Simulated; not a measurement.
# CrAgS2: which order of the moments lies lowest

Which pattern of moments lies lowest in CrAgS2 with PBE+U? It is held at the measured cell.

The COD entry's cell or inner coordinates are ideal or old and differ from later refinements, so a difference from it is no clean test against experiment.

Program: an electronic-structure code. Level of theory: DFT, PBE+U, plane waves, PAW. These are calculated values, not measurements.

### Step 1. The starting structure

The structure is trigonal, space group R3m (No. 160). Conventional cell: a = 3.497 Å, b = 3.497 Å, c = 20.481 Å, α = 90.00°, β = 90.00°, γ = 120.00°. Cr (site symmetry 3m) is surrounded by 6 S at 2.39 to 2.45 Å. Around Ag (site symmetry 3m) lie 4 S at 2.36 to 2.71 Å. S (site symmetry 3m) is surrounded by 1 Ag at 2.36 Å and 3 Cr at 2.39 Å. S (site symmetry 3m) is surrounded by 3 Cr at 2.45 Å and 3 Ag at 2.71 Å.

As a file:

```cif
data_structure
_symmetry_space_group_name_H-M 'R3m:H'
_symmetry_Int_Tables_number 160
_cell_length_a 3.4974
_cell_length_b 3.4974
_cell_length_c 20.4810
_cell_angle_alpha 90.000
_cell_angle_beta 90.000
_cell_angle_gamma 120.000
_cell_volume 216.96
loop_
_atom_site_label
_atom_site_type_symbol
_atom_site_symmetry_multiplicity
_atom_site_Wyckoff_symbol
_atom_site_fract_x
_atom_site_fract_y
_atom_site_fract_z
_atom_site_occupancy
Cr1 Cr 3 a 0.00000 0.00000 0.00000 1
Ag1 Ag 3 a 0.66667 0.33333 0.17733 1
S1 S 3 a 0.66667 0.33333 0.06203 1
S2 S 3 a 0.00000 0.00000 0.26590 1
```

### Step 2. Start: parallel

The input, input.yaml:

```yaml
crystal:
  lattice:
    - [3.4974, 2.01922483, 13.654]
    - [-1.7487, 1.00961242, 6.827]
    - [0.0, -2.01922483, 6.827]
  atoms:
    - { symbol: Cr, position: [0.0, 0.0, 0.0], spin: 3.0 }
    - { symbol: Ag, position: [0.078, 0.156, 0.156] }
    - { symbol: S, position: [0.13565, 0.2713, 0.2713] }
    - { symbol: S, position: [0.36705, 0.7341, 0.7341] }
    - { symbol: Cr, position: [0.5, 0.0, 0.0], spin: 3.0 }
    - { symbol: Ag, position: [0.578, 0.156, 0.156] }
    - { symbol: S, position: [0.63565, 0.2713, 0.2713] }
    - { symbol: S, position: [0.86705, 0.7341, 0.7341] }
  symmetry: { tolerance: 0.0003 }
hamiltonian:
  xc: pbe
  pseudopotentials: { kind: paw }
  hubbard: { sites: [{ species: Cr, l: d, u_eff: 3.5 }] }
basis:
  ecutwfc: 420
magnetization:
  spin_polarized: true
scf:
  occupations: { method: fermi_dirac, width: 0.05 }
kpoints:
  mp_grid: { grid: [4, 7, 7], shift: [0, 0, 0] }
output:
  forces: true
  stress: true
  eigenvalues: true
```

Started as:

```console
dft run input.yaml --threads 2 --pin off --max-ram 5120MiB --backend cpu --events-out ev --progress --plain --runs-dir out
```

### Step 3. Start: signs +−

Changes to input.yaml since step 2:

```diff
@@ -10,3 +10,3 @@
     - { symbol: S, position: [0.36705, 0.7341, 0.7341] }
-    - { symbol: Cr, position: [0.5, 0.0, 0.0], spin: 3.0 }
+    - { symbol: Cr, position: [0.5, 0.0, 0.0], spin: -3.0 }
     - { symbol: Ag, position: [0.578, 0.156, 0.156] }
```

### Step 4. Start: no spin

Changes to input.yaml since step 3:

```diff
@@ -6,3 +6,3 @@
   atoms:
-    - { symbol: Cr, position: [0.0, 0.0, 0.0], spin: 3.0 }
+    - { symbol: Cr, position: [0.0, 0.0, 0.0] }
     - { symbol: Ag, position: [0.078, 0.156, 0.156] }
@@ -10,3 +10,3 @@
     - { symbol: S, position: [0.36705, 0.7341, 0.7341] }
-    - { symbol: Cr, position: [0.5, 0.0, 0.0], spin: -3.0 }
+    - { symbol: Cr, position: [0.5, 0.0, 0.0] }
     - { symbol: Ag, position: [0.578, 0.156, 0.156] }
@@ -22,3 +22,3 @@
 magnetization:
-  spin_polarized: true
+  spin_polarized: false
 scf:
```

Before running it: what results should come out? Wanted: for each run, start; moments at the end; net moment; above the lowest; pressure.

The runs gave:

Signs and moments follow the atoms Cr1, Cr5; moments are those inside the atoms' spheres.

| start | moments at the end (μB) | net moment (μB/cell) | above the lowest (meV/atom) | gap on the mesh (eV) | pressure (GPa) |
| --- | --- | --- | --- | --- | --- |
| parallel | +2.92, +2.92 | 6.00 | 0.0 | 0.67 | 4.0 |
| signs +− | +2.86, -2.86 | 0.00 | 8.5 | 0.94 | 3.8 |
| no spin | none | 0.00 | 692.7 | 0.00 | -0.6 |

What this shows: The lowest end, reached from «parallel», has moments +2.92, +2.92 μB; the next state with moments, from «signs +−», lies 8.5 meV/atom higher. Letting moments form gains 693 meV/atom against the run without spin. A gap opens in «parallel», «signs +−» alone. The lowest state stands under 4.0 GPa at this fixed cell, so relaxing could change the energy differences. Only collinear patterns that fit this cell were tried.

Time and hardware: 3 timed runs behind this (inputs of 8 atoms) took 40 s to 1.8 min of wall time each, on 2 threads of Intel Xeon 6975P-C (Granite Rapids). The hosts were shared with other jobs. The program was a development build.
